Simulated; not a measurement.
Crystal: LaSb.

```
CELL_PARAMETERS angstrom
0.00000 3.24500 3.24500
3.24500 0.00000 3.24500
3.24500 3.24500 0.00000
ATOMIC_POSITIONS crystal
La 0.00000 0.00000 0.00000
Sb 0.50000 0.50000 0.50000
```

A run of the program on this cell left the log below. Logs are shortened: lines on timing, memory, paths and dates and some standing lists are left out, and cuts for length are marked.

```text
Warning: RAYON_NUM_THREADS=2 ignored (pool sized by the plan → 2); use --threads N
LAPW: plane waves up to 6.534 Å⁻¹, error target 1.0e-3 eV per atom; small_component_spin mean_spin; Sb in spheres of 1.653 Å, 23 of its electrons in bands, Dirac shells []; La in spheres of 1.592 Å, 29 of its electrons in bands, Dirac shells [] (how accurate: hamiltonian.pseudopotentials.lapw.basis_error, Limitations)
Engine: dft, x86_64-unknown-linux-gnu
Pseudopotentials: kind: all_electron
Pseudopotential: La, LAPW, valence charge 29, lapw/all_electron/scalar/gaussian/La, Koelling and Harmon's equation, gaussian nucleus
Pseudopotential: Sb, LAPW, valence charge 23, lapw/all_electron/scalar/gaussian/Sb, Koelling and Harmon's equation, gaussian nucleus
Functional definition: PBEsol
  exchange = pbesol_x
  correlation = pbesol_c
Crystal: 2 atoms, lattice volume = 68.340 Å³
Basis set: ecut = 162.67750669861482 eV, 331 PW (Γ), exchange–correlation at level 2
Bands: 32, of which v1, the nominal top of the filled ones, is band 26 counted from 1 (25 counted from 0)
Symmetry: 48 space group operations
Space group: Fm-3m (ITA 225), of the structure as read, at distance tolerance 4.1e-5 Å
k-points: 20 of 343
Non-local potential: La, projectors of the file, none
Non-local potential: Sb, projectors of the file, none
Initial density: superposition of atomic densities (chi_scale 0.1, normalization cell, long waves kept (reshape's long-wave potential 0.00 eV rms))
Initial wavefunctions: plane waves of lowest kinetic energy (no species holds an atomic orbital)
Functional: x = pbesol(κ = 0.804, μ = 0.12345679012345678), c = pbesol(β = 0.046)
iter 1 solved again at ethr=6.12e-4 eV; its pass at ethr=1.00e-1 eV (dr2=3.18e-1 eV) is discarded
SCF iter   1: F=—  HF=-407313.784131 eV  |F-HF|=—  |Δ(HF+E_count)|=         —  Δρ=1.49e-2  dr2=3.18e-1  ethr=6.12e-4  ⟨swp⟩=2.0  Hψ=4047  notcnv=0
preconditioner: auto → none  [insulator: Δε(μ)=0.253 eV  Ē_g=10.731 eV  σ=0.050 eV  W_gap=0.70  n_scr=14 (ndim 8)  ℏωp=16.8 eV  f_vac=0.000  D(μ)=0.29/eV (n_scr^D=0)  ε∞_Penn≈3.5]
iter 2 solved again at ethr=3.80e-5 eV; its pass at ethr=6.11e-4 eV (dr2=1.98e-2 eV) is discarded
SCF iter   2: F=—  HF=-407313.729738 eV  |F-HF|=—  |Δ(HF+E_count)|=   5.44e-2  Δρ=4.84e-3  dr2=1.98e-2  ethr=3.80e-5  ⟨swp⟩=2.0  Hψ=3429  notcnv=0
SCF iter   3: F=—  HF=-407313.730101 eV  |F-HF|=—  |Δ(HF+E_count)|=   3.64e-4  Δρ=2.67e-3  dr2=1.10e-2  ethr=3.80e-5  ⟨swp⟩=2.2  Hψ=2181  notcnv=0
SCF iter   4: F=—  HF=-407313.727814 eV  |F-HF|=—  |Δ(HF+E_count)|=         —  Δρ=4.78e-4  dr2=1.30e-4  ethr=2.11e-5  ⟨swp⟩=2.0  Hψ=2064  notcnv=0
the basis was enlarged: its passes take 107.4 KiB over the memory plan, 2 of 2 planned eigensolver slots
SCF iter   5: F=—  HF=-407313.727909 eV  |F-HF|=—  |Δ(HF+E_count)|=   9.49e-5  Δρ=5.07e-5  dr2=1.04e-6  ethr=2.49e-7  ⟨swp⟩=2.9  Hψ=2108  notcnv=0
SCF iter   6: F=—  HF=-407313.727912 eV  |F-HF|=—  |Δ(HF+E_count)|=   2.55e-6  Δρ=7.62e-6  dr2=4.18e-8  ethr=2.00e-9  ⟨swp⟩=3.0  Hψ=2187  notcnv=0
SCF iter   7: F=-407313.727912 eV  HF=-407313.727912 eV  |F-HF|=5.36e-9  |Δ(HF+E_count)|=   1.51e-9  Δρ=2.04e-6  dr2=3.38e-9  ethr=8.04e-11  ⟨swp⟩=2.9  Hψ=2089  notcnv=0
SCF 1 converged in 7 iterations: F = -407313.727912 eV  dr2 = 3.38e-9
NSCF: frozen V_eff on 57 k-points
SCF converged after 7 iterations
Free energy (F): -407313.727912 eV
Harris-Foulkes:  -407313.727912 eV  (|F-HF|=5.36e-9)
Internal energy: -407313.725260 eV  (E = F + TS)
E sigma→0 (E₀):  -407313.726586 eV
Entropy (-TS):   -0.002652 eV (-1.326 meV/atom)
Fermi energy:    12.245346 eV
--- Per-component energies (eV) ---
  E_band       = -3323.852654
  E_kinetic    = 432491.799370
  E_xc         = -10027.445151
  E_electrostatic = -829778.079479  (all electrons and nuclei)
  E_smearing   = -0.002652  (= −TS)
  E_closure    = 0.000000  (closes the sum)
  E_atoms      = -407301.357112  (free atoms, spherical and without spin; not in F)
  Σ components = -407313.727912   (vs F -407313.727912, Δ=0.00e0)
  Basis errors (estimates in eV, not in F): energy 3.6e-4 per atom: plane waves 3.2e-4 (1.8e-4 summed), levels above the bands 4.1e-21, relativity 5.8e-9, radial functions 4.7e-5, core shells 9.4e-11; eigenvalues (radial functions only) 1.2e-6; not estimated: angular momenta, meshes, grids; target (lapw.basis_error) 1.0e-3; muffin-tin radii Sb 1.653 Å, La 1.592 Å
--- Forces (eV/Å), atoms counted from 1 ---
  atom   1  La    -0.00000000    -0.00000000    -0.00000000
  atom   2  Sb     0.00000000    -0.00000000    -0.00000000
  max |Σ_I F_I| component: 8.46e-31 eV/Å
--- Stress (GPa, compression-positive) ---
       -0.915127       0.000000       0.000000
        0.000000      -0.915127       0.000000
        0.000000       0.000000      -0.915127
  P = ⅓ Tr σ = -0.9151 GPa (-9.151 kbar)
--- Band table (eV; the first three rows and the last of 20) ---
  k-point 0: bands = ["-246.6566", "-180.3424", "-180.3424", "-180.3424", "-130.3131", "-84.4961", "-84.4961", "-84.4961", "-84.4734", "-84.4734", "-83.3381", "-83.3381", "-83.3381", "-20.1668", "-15.2818", "-15.2818", "-15.2531", "-15.2531", "-15.2531", "-3.7688", "-3.7688", "-3.7688", "3.3471", "12.5236", "12.5236", "12.5236", "13.5753", "13.5753", "13.5753", "14.2466", "14.2962", "14.2962"]
  k-point 1: bands = ["-246.6566", "-180.3424", "-180.3424", "-180.3424", "-130.3131", "-84.4961", "-84.4961", "-84.4961", "-84.4734", "-84.4734", "-83.3381", "-83.3381", "-83.3381", "-20.1633", "-15.2821", "-15.2821", "-15.2530", "-15.2528", "-15.2528", "-3.8385", "-3.7698", "-3.7698", "3.5633", "11.5509", "11.9345", "11.9345", "13.6349", "13.7965", "13.7965", "14.4154", "14.4554", "14.4554"]
  k-point 2: bands = ["-246.6566", "-180.3424", "-180.3424", "-180.3424", "-130.3131", "-84.4961", "-84.4961", "-84.4961", "-84.4734", "-84.4734", "-83.3381", "-83.3381", "-83.3381", "-20.1555", "-15.2829", "-15.2829", "-15.2527", "-15.2521", "-15.2521", "-3.9870", "-3.7720", "-3.7720", "4.0916", "10.1415", "11.1631", "11.1631", "13.7800", "14.1765", "14.1765", "14.5234", "14.5234", "14.5549"]
  k-point 19: bands = ["-246.6566", "-180.3424", "-180.3424", "-180.3424", "-130.3131", "-84.4961", "-84.4961", "-84.4961", "-84.4734", "-84.4734", "-83.3381", "-83.3381", "-83.3381", "-20.1458", "-15.2824", "-15.2760", "-15.2524", "-15.2516", "-15.2501", "-3.9564", "-3.9535", "-3.8501", "4.2424", "10.3543", "10.8756", "11.0537", "13.8116", "14.1802", "14.4431", "14.4725", "14.5261", "14.5893"]
```

Problem. What input gives this log?

Solution. Band structure with PBEsol, no spin polarisation. The files as run (others can give the same):

input.yaml
```yaml
crystal:
  lattice:
    - [0.0, 3.245, 3.245]
    - [3.245, 0.0, 3.245]
    - [3.245, 3.245, 0.0]
  atoms:
    - { symbol: La, position: [0.0, 0.0, 0.0] }
    - { symbol: Sb, position: [0.5, 0.5, 0.5] }
kpoints:
  mp_grid: { grid: [7, 7, 7] }
  band_path:
    path:
      - [0.0, 0.0, 0.0]
      - [0.5, 0.0, 0.5]
      - [0.5, 0.25, 0.75]
      - [0.375, 0.375, 0.75]
      - [0.0, 0.0, 0.0]
      - [0.5, 0.5, 0.5]
      - [0.625, 0.25, 0.625]
      - [0.5, 0.25, 0.75]
    npoints: 8
scf:
  occupations: { method: fermi_dirac, width: 0.05 }
hamiltonian:
  xc: pbesol
  pseudopotentials: { kind: all_electron, lapw: { basis_error: 0.001 } }
output:
  forces: true
  stress: true
  eigenvalues: true
```

Potentials or basis: all-electron LAPW, scalar-relativistic.
Launch:
```sh
$ dft run input.yaml --threads 2 --pin off --max-ram 6144MiB --backend cpu --events-out ev --progress --plain --runs-dir out
```

Caveat: spin-orbit coupling is left out, which moves the levels of the heavy elements.

Time and hardware: a run of the PBEsol band structure behind this (2 atoms in its input) took 4.5 s of wall time on 2 threads of AMD EPYC 7R43 (Zen 3), with a peak memory of 0.34 GiB. The host was shared, and the program was a development build.
